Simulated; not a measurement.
## TiAl3 with Sc: from mixing energies to a miscibility estimate

Computed with DFT PBEsol, scalar-relativistic, plane waves, PAW. Run with 420 eV cutoff, 6×6×6 k-mesh, Gaussian smearing of 0.10 eV, no spin polarisation.

The relaxed crystal:

```xyz
16
Lattice="-3.9483 3.9483 3.9483 3.9483 -3.9483 3.9483 3.9483 3.9483 -3.9483" Properties=species:S:1:pos:R:3 pbc="T T T"
Ti    0.0000    0.0000    3.9483
Ti    0.0000    0.0000    0.0000
Ti    3.9483    0.0000    0.0000
Ti    0.0000    3.9483    0.0000
Al    1.9742    1.9742    3.9483
Al    1.9742    1.9742    0.0000
Al    1.9742   -1.9742    3.9483
Al   -1.9742    1.9742    3.9483
Al    1.9742    3.9483    1.9742
Al    1.9742    3.9483   -1.9742
Al    1.9742    0.0000    1.9742
Al   -1.9742    3.9483    1.9742
Al    0.0000    1.9742    1.9742
Al    3.9483   -1.9742    1.9742
Al    3.9483    1.9742   -1.9742
Al    3.9483    1.9742    1.9742
```

Sc takes some of the 4 Ti sites (atoms counted from 1 above); cell and atoms relax within the symmetry of each ordered start. Mixing energies are taken at zero smearing, per mixed site, over the two end members in this structure (Pm-3m (221); 15.39 and 16.86 Å³/atom), which needn't be the usual structure of either.

The lowest cell of each fraction:

```tsv
x(Sc)	sites with Sc	ΔH (meV/site)
0.250	1	5.9
0.500	1 2	-9.6
0.750	1 3 4	-11.5
```

Q: Read these as a regular solution, ΔH = Ω x(1 − x). What Ω does each fraction give, and does one Ω describe them?

A:
```
x(Sc) x(1 − x)  Ω (meV) ideal entropy (k_B/site)
0.250    0.1875       32                     0.562
0.500    0.2500      -38                     0.693
0.750    0.1875      -61                     0.562
```

A least-squares fit gives Ω = -26 meV. The values spread by 93 meV, so the parabola is a rough summary: ordered cells differ in their arrangement as well as their fraction, and the curve can be lopsided.

Q: What does that say about mixing at finite temperature?

A: Nothing firm: per atom of the cell the mixing energies stay under 2.9 meV, within what the k mesh leaves open in a metal, so the mixing is near ideal at this accuracy. The estimate takes small ordered cells for a random alloy and leaves out vibrations, short-range order, melting and other structures, so it gives a scale, not a phase diagram.

Cost: 5 runs of about 6.3 core-minutes in all, on Arm Neoverse V1 (shared hosts).